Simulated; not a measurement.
Input, command and steps of a relaxation.

```yaml
crystal:
  lattice:
    - [3.1367051045, 0.0, 0.0]
    - [-1.5683525523, 2.7164663047, 0.0]
    - [0.0, 0.0, 11.0374356577]
  atoms:
    - { symbol: Ti, position: [0.3333333333, 0.6666666667, 0.0997328921] }
    - { symbol: Ti, position: [0.6666666667, 0.3333333333, 0.5997328921] }
    - { symbol: Ti, position: [0.3333333333, 0.6666666667, 0.4002671079] }
    - { symbol: Ti, position: [0.6666666667, 0.3333333333, 0.9002671079] }
    - { symbol: C, position: [0.0, 0.0, 0.0] }
    - { symbol: C, position: [0.0, 0.0, 0.5] }
    - { symbol: S, position: [0.6666666667, 0.3333333333, 0.25] }
    - { symbol: S, position: [0.3333333333, 0.6666666667, 0.75] }
basis:
  ecutwfc: 420
kpoints:
  mp_grid: { grid: [12, 12, 4] }
hamiltonian:
  xc: pbe
scf:
  occupations: { method: gaussian, width: 0.1 }
output:
  forces: true
  stress: true
  eigenvalues: true
relax:
  adjacent_minimum: "off"
  f_tol: 0.01
  max_steps: 30
  cell: { stress_tol: 0.1, fix: [volume] }
```

```bash
dft run input.yaml --threads 2 --pin off --max-ram 5120MiB --backend cpu --events-out ev --progress --plain --runs-dir out
```

All numbers below come from DFT PBE, scalar-relativistic, plane waves, PAW.

The volume is held at 0.94 times that of the relaxed cell.

Of 4 frames 3 are shown, positions in Å and forces in eV/Å; the SCF threshold varies from step to step. Steps run on the plane waves of an earlier cell, with a Pulay correction in the pressure. The basis is chosen afresh for the last frame, the zero of the energies, and at times for earlier ones too; energy and pressure step there, also at an unchanged geometry.

```xyz
8
Lattice="3.1367 0.0000 0.0000 -1.5684 2.7165 0.0000 0.0000 0.0000 11.0374" Properties=species:S:1:pos:R:3:forces:R:3 pbc="T T T" step=1 free_energy_over_end_meV_per_atom=0.29 pressure_GPa=12.89
Ti    0.0000    1.8110    1.1008    0.0000    0.0000    0.1762
Ti    1.5684    0.9055    6.6195    0.0000    0.0000    0.1762
Ti    0.0000    1.8110    4.4179    0.0000    0.0000   -0.1762
Ti    1.5684    0.9055    9.9366    0.0000    0.0000   -0.1762
C     0.0000    0.0000    0.0000    0.0000    0.0000    0.0000
C     0.0000    0.0000    5.5187    0.0000    0.0000    0.0000
S     1.5684    0.9055    2.7594    0.0000    0.0000    0.0000
S     0.0000    1.8110    8.2781    0.0000    0.0000    0.0000
8
Lattice="3.1302 0.0000 0.0000 -1.5651 2.7109 0.0000 0.0000 0.0000 11.0831" Properties=species:S:1:pos:R:3:forces:R:3 pbc="T T T" step=2 free_energy_over_end_meV_per_atom=0.12 pressure_GPa=12.53
Ti    0.0000    1.8072    1.1126    0.0000    0.0000   -0.0444
Ti    1.5651    0.9036    6.6541    0.0000    0.0000   -0.0444
Ti    0.0000    1.8072    4.4290    0.0000    0.0000    0.0444
Ti    1.5651    0.9036    9.9705    0.0000    0.0000    0.0444
C     0.0000    0.0000    0.0000    0.0000    0.0000    0.0000
C     0.0000    0.0000    5.5415    0.0000    0.0000    0.0000
S     1.5651    0.9036    2.7708    0.0000    0.0000    0.0000
S     0.0000    1.8072    8.3123    0.0000    0.0000    0.0000
8
Lattice="3.1347 0.0000 0.0000 -1.5673 2.7147 0.0000 0.0000 0.0000 11.0518" Properties=species:S:1:pos:R:3:forces:R:3 pbc="T T T" step=4 free_energy_over_end_meV_per_atom=0.00 pressure_GPa=12.63
Ti    0.0000    1.8098    1.1083    0.0000    0.0000   -0.0044
Ti    1.5673    0.9049    6.6342    0.0000    0.0000   -0.0044
Ti    0.0000    1.8098    4.4176    0.0000    0.0000    0.0044
Ti    1.5673    0.9049    9.9435    0.0000    0.0000    0.0044
C     0.0000    0.0000    0.0000    0.0000    0.0000    0.0000
C     0.0000    0.0000    5.5259    0.0000    0.0000    0.0000
S     1.5673    0.9049    2.7630    0.0000    0.0000    0.0000
S     0.0000    1.8098    8.2889    0.0000    0.0000    0.0000
```

Time: 25 s on 2 threads of Arm Neoverse V2 (shared host), peak memory 0.5 GiB.